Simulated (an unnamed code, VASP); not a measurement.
One calculation of ZnSe (Stilleite), two programs

The input INCAR:

```
PREC = Accurate
ENCUT = 600
EDIFF = 1E-7
ISMEAR = -1
SIGMA = 0.05
LREAL = F
LASPH = T
NELM = 80
ALGO = Normal
ISIF = 3
LWAVE = F
LCHARG = F
GGA = RE
IVDW = 13
IBRION = 2
NSW = 60
EDIFFG = -0.01
```

File KPOINTS:

```
Automatic mesh
0
Gamma
  8 8 8
```

POSCAR

```
ZnSe
1.0
    0.0000000000      2.8338000000      2.8338000000
    2.8338000000      0.0000000000      2.8338000000
    2.8338000000      2.8338000000      0.0000000000
Se Zn
1 1
Direct
    0.7500000000      0.7500000000      0.7500000000
    0.0000000000      0.0000000000      0.0000000000
```

input.yaml

```yaml
crystal:
  lattice:
    - [0.0, 2.8338, 2.8338]
    - [2.8338, 0.0, 2.8338]
    - [2.8338, 2.8338, 0.0]
  atoms:
    - { symbol: Se, position: [0.75, 0.75, 0.75] }
    - { symbol: Zn, position: [0.0, 0.0, 0.0] }
hamiltonian:
  xc: revpbe
  pseudopotentials: { kind: paw }
  dispersion: d4
kpoints:
  mp_grid: { grid: [8, 8, 8] }
scf:
  occupations: { method: fermi_dirac, width: 0.05 }
output:
  forces: true
  stress: true
  eigenvalues: true
  write_density: true
  write_potential: true
  elf: true
  volumetric_format: npy
relax:
  f_tol: 0.01
  max_steps: 40
  cell: { stress_tol: 0.05 }
```

Alike in both runs: task relaxation of cell and atoms; functional revPBE; dispersion D4; k mesh 8 × 8 × 8; occupations fermi-dirac, width 0.05 eV; no spin polarisation.

|  | VASP | unnamed code |
| --- | --- | --- |
| version | VASP 6.6.1 | unnamed code |
| potentials or method | VASP PAW PBE potentials, release 64 (Se, Zn) | unnamed-code PAW |
| plane-wave cutoff (eV) | 600 | 420 |
| valence electrons in the cell | 18 | 28 |

```csv
,VASP,unnamed code,unnamed code less VASP
"gap on the k mesh at the Fermi level, each at its own relaxed structure (eV)",1.45,1.46,+0.015
relaxed volume (Å³/atom),22.55,22.47,-0.080
relaxed cell length with the largest relative difference (Å),3.995,3.991,-0.0048
```

The two sets of potentials don't hold the same shells in valence.

Caveats: the PAW data sets were made with another functional, which shifts forces and pressure a little (VASP); the plane-wave basis is chosen anew once the cell has moved, so the energies of steps on either side of that aren't comparable (unnamed code); the PAW data sets come from PBE, with cores solved anew for the run's functional, which leaves a small shift of forces and pressure (unnamed code). Expect the measured gap to be larger: semilocal functionals such as revPBE lack the derivative discontinuity.

Time and hardware:

- unnamed code: 12 s of wall time on 2 threads of an Intel Xeon at 2.7 GHz, started by `dft run input.yaml --threads 2 --pin off --max-ram 5632MiB --backend cpu --events-out ev --progress --plain --runs-dir out`.

Each run was timed once on a host shared with other jobs, which can slow it. The unnamed code's time covers its whole relaxation, of 4 steps. The unnamed code was a development build.
